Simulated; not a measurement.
A vibration from a frozen displacement in NbH₂

All numbers below come from an electronic-structure code, DFT PBEsol, scalar-relativistic, plane waves, PAW. Cutoff 420 eV, Γ-centred 18×18×18 k-points, Gaussian smearing of 0.15 eV. No spin polarisation. Energies are free energies at this smearing, counted from the undisturbed cell; pressure is positive in compression.

The starting cell (as given, not relaxed at this level; it stands at -5.3 GPa, and it needn't be the usual structure):

```
Nb H
1.0
     0.00000    2.28150    2.28150
     2.28150    0.00000    2.28150
     2.28150    2.28150    0.00000
Nb H
1 2
Cartesian
  0.0000 0.0000 0.0000
  1.1407 1.1407 1.1407
  3.4223 3.4223 3.4223
```

Every H atom is moved by x along the Cartesian unit vector (-0.577, -0.577, -0.577); the cell and all other atoms stay fixed. The cell's volume is 23.75 Å³; the moved atoms weigh 2.016 u together and the others 92.906 u. Some rows repeat others by symmetry and weren't run.

```csv
x (Å),ΔE (meV/cell),total force on the moved atoms along the move (eV/Å),pressure (GPa)
-0.2000,181.00,1.9751,-2.5046
-0.1750,135.58,1.6631,-3.1774
-0.1500,97.65,1.3749,-3.7548
-0.1250,66.63,1.1101,-4.2404
-0.1000,42.01,0.8627,-4.6346
-0.0750,23.36,0.6315,-4.9391
-0.0500,10.31,0.4145,-5.1569
-0.0250,2.57,0.2059,-5.2884
0.0000,0.00,0.0000,-5.3325
0.0250,2.57,-0.2059,-5.2884
0.0500,10.31,-0.4145,-5.1569
0.0750,23.36,-0.6315,-4.9391
0.1000,42.01,-0.8627,-4.6346
0.1250,66.63,-1.1101,-4.2404
0.1500,97.65,-1.3749,-3.7548
0.1750,135.58,-1.6631,-3.1774
0.2000,181.00,-1.9751,-2.5046
```

Q: What frequency belongs to this motion?

A: The force constant is k = −dF/dx = 8.238 eV/Å², from the parabola through x = -0.0250, 0 and 0.0250. In every cell the moved atoms swing against the rest, so the mass is μ = m₁m₂/(m₁ + m₂) = 1.973 u, and ν̃ = 521.5 cm⁻¹ × √(|k|/μ) = 1065 cm⁻¹, at this cell's pressure of -5.3 GPa. To first order in x, and within 1 %, the force on every atom lies along the move and, within each of the two groups, in proportion to the atom's mass, so this is itself a mode at the zone centre of this cell.

Q: How far does the harmonic law reach?

A: At x = -0.200 Å, kx²/2 = 164.75 meV against the computed 181.00 meV (+9.9 %): the well stiffens in this direction at large amplitude.

Q: The pressure changes with x². What does that say about the frequency under compression?

A: With E = k(V)x²/2, k ∝ V^(−2γ) and x scaling with the cell as V^(1/3), P − P0 = −∂E/∂V = (2γ − 2/3) ΔE/V. At x = 0.0500 Å, V(P − P0) = 23.75 × 0.17554 / 160.2 eV = 26.02 meV and ΔE = 10.31 meV, so γ = 1/3 + V(P − P0)/(2ΔE) = 1.59. This is the Grüneisen parameter of the motion under uniform scaling of the cell: shrinking the cell evenly by 1 % in volume raises the frequency by about 1.59 %.

In a metal these slopes depend on the k mesh and the smearing.

Run times: 9 of the runs behind this (PBEsol single point; inputs of 3 atoms) needed 3.2 to 15 s of wall time each (median 11 s), on one thread of Arm Neoverse V2. Launch command: `dft run input.yaml --threads 1 --pin off --max-ram 2560MiB --backend cpu --events-out ev --progress --plain --runs-dir out`. The hosts were shared, so the times are rough. The program was a development build.
